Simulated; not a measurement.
## MnAu: convergence with smearing width

MnAu:

```xyz
2
Lattice="3.2078 0.0000 0.0000 0.0000 3.2078 0.0000 0.0000 0.0000 3.2078" Properties=species:S:1:pos:R:3 pbc="T T T"
Au    0.0000    0.0000    0.0000
Mn    1.6039    1.6039    1.6039
```

The cell comes from a database or a generator and needn't be the stable form of this composition.

```yaml
Program: an electronic-structure code
Task: convergence study
Functional: PBE
Potentials_or_basis: NC
Cutoff: "1306 eV (not typed: the program's choice for these potentials)"
k_mesh: 7 × 7 × 7
Occupations: methfessel-paxton, width 0.3 eV
Spin: collinear spin, ferromagnetic start
Starting_moments: "[0.0, 4.0] μB"
```

These are the settings of the first run; the series varies smearing width, with any setting tied to it.

Hardware: 2 threads of Intel(R) Xeon(R) Processor @ 2.50GHz (Skylake/Cascade Lake), with other jobs on the host.

| smearing width | energy less the tightest run, at zero smearing (meV/atom) | pressure (GPa) | absolute moment (μB) | SCF cycles | CPU time (s) | peak memory (GiB) |
| --- | --- | --- | --- | --- | --- | --- |
| 0.3 eV | 1.14 | 1.60 | 4.38 | 13 | 17 | 0.41 |
| 0.2 eV | 0.24 | 1.84 | 4.41 | 12 | 17 | 0.41 |
| 0.15 eV | 0.13 | 1.95 | 4.42 | 13 | 19 | 0.42 |
| 0.1 eV | 0.07 | 2.10 | 4.43 | 13 | 19 | 0.42 |
| 0.05 eV | -0.01 | 2.13 | 4.43 | 12 | 17 | 0.41 |
| 0.025 eV | 0.00 | 2.11 | 4.43 | 13 | 21 | 0.41 |
| 0.01 eV | 0.00 | 2.11 | 4.43 | 13 | 21 | 0.42 |
| 0.005 eV | 0.00 | 2.11 | 4.43 | 13 | 21 | 0.42 |

Against the tightest run, the energy stays within 1 meV/atom from 0.2 eV on; the pressure stays within 0.1 GPa from 0.1 eV on; the absolute moment stays within 0.02 μB from 0.2 eV on. Narrower smearing needs a denser k mesh, so at a fixed mesh the narrowest width isn't the most accurate. The tightest run that finished is the yardstick and may itself not be fully converged.

The run has no spin-orbit coupling, so splittings on Au are missing.
